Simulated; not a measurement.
# Zr₂Al, space group P6_3/mmc: a single point from a YAML input

With the program, Python API.

Typed at the interpreter:
```pycon
>>> import dft as az
>>> import numpy as np
>>> INPUT = '''
... crystal:
...   lattice:
...     - [4.899777, 0.0, 0.0]
...     - [-2.449888, 4.243331, 0.0]
...     - [0.0, 0.0, 5.935656]
...   atoms:
...     - { symbol: Zr, position: [0.0, 0.0, 0.0] }
...     - { symbol: Zr, position: [0.0, 0.0, 0.5] }
...     - { symbol: Zr, position: [0.333333, 0.666667, 0.75] }
...     - { symbol: Zr, position: [0.666667, 0.333333, 0.25] }
...     - { symbol: Al, position: [0.333333, 0.666667, 0.25] }
...     - { symbol: Al, position: [0.666667, 0.333333, 0.75] }
... kpoints:
...   mp_grid: { grid: [6, 6, 4] }
... hamiltonian:
...   xc: pbe
... scf:
...   occupations: { method: cold, width: 0.15 }
... basis:
...   ecutwfc: 470
... output:
...   forces: true
...   stress: true
... '''
>>> result = az.Session.from_yaml(INPUT).plan().execute()
DeckWarning: the atoms were moved onto the symmetric positions of the space group found under crystal.symmetry.tolerance 1.0e-5 (fractional; no operation is sought that the atoms, as they stand in a round, miss by more than twice it, and no atom is moved by [...]
>>> data = result.report
>>> data['n_iterations'], data['closed_by']
(6, 'deck_thresholds')
>>> for key in ('converged', 'n_iterations', 'n_electrons', 'n_kpoints', 'n_pw', 'n_symmetry_ops', 'free_energy_ev', 'fermi_energy_ev'):
...     print(f'{key:18s} {data[key]}')
...
converged          True
n_iterations       6
n_electrons        54.0
n_kpoints          21
n_pw               2871
n_symmetry_ops     24
free_energy_ev     -17812.530362990852
fermi_energy_ev    12.22638005531342
>>> # forces in eV per angstrom
>>> forces = np.array(data['forces_ev_ang'])
>>> norms = np.linalg.norm(forces, axis=1)
>>> print('largest force {:.4f} eV/A on atom {}'.format(norms.max(), norms.argmax()))
largest force 0.0000 eV/A on atom 3
>>> print(np.array2string(forces, precision=4, suppress_small=True))
[[-0.  0. -0.]
 [-0.  0.  0.]
 [ 0.  0.  0.]
 [-0. -0.  0.]
 [ 0.  0.  0.]
 [-0. -0.  0.]]
>>> used = data['setup']
>>> print('cutoffs (eV):', used['ecut_ev'], used['ecutrho_ev'], ' FFT grid:', used['fft_dense'])
cutoffs (eV): 470.0 1880.0  FFT grid: [36, 36, 45]
>>> print('cell volume {:.3f} A^3, {} symmetry operations'.format(used['cell_volume_ang3'], used['n_sym_ops']))
cell volume 123.410 A^3, 24 symmetry operations
>>> print('energy terms (eV)')
energy terms (eV)
>>> for term, value in data['components'].items():
...     if abs(value) > 1e-9:
...         print(f'  {term:26s} {value:16.5f}')
...
  e_band                           -407.45716
  e_kinetic                        1378.38605
  e_local                         -2875.75975
  e_nonlocal                        342.69609
  e_hartree                         949.70780
  e_xc                             -726.54959
  e_vxc                            -822.24140
  e_paw                          -12751.77155
  e_vpaw                           -329.95032
  e_augmentation_tail                 0.00007
  e_ewald                         -4129.26370
  e_smearing                          0.02422
```

Caveats:
- Absolute energies stand on the zero of these potentials, so only differences at equal settings mean something. A total without «per atom» is that of the cell as typed.
- Spin is left out of this run.
- The energy terms are those on the plane-wave grid, with the one-centre PAW part apart; e_band, e_vxc and e_vpaw aren't summands of the total.
- For a metal this k-point mesh is coarse: on a finer one energies can move by several to tens of meV an atom and pressures by half a GPa or more, differences at one mesh by less.
- The zero of the levels is a convention of the potentials, so an absolute Fermi energy is no work function.
- This cell is a computed structure, which may not be the phase found in nature.
- Gaps and levels are Kohn-Sham values on a finite set of k-points, without spin-orbit coupling.
- Warnings are shown shortened and without file and line.
- Finished in 11 s on 1 thread of Arm Neoverse N1, on a shared host, peak memory 0.46 GiB.

(Lines on the test bed's own set-up are left out of the output.)
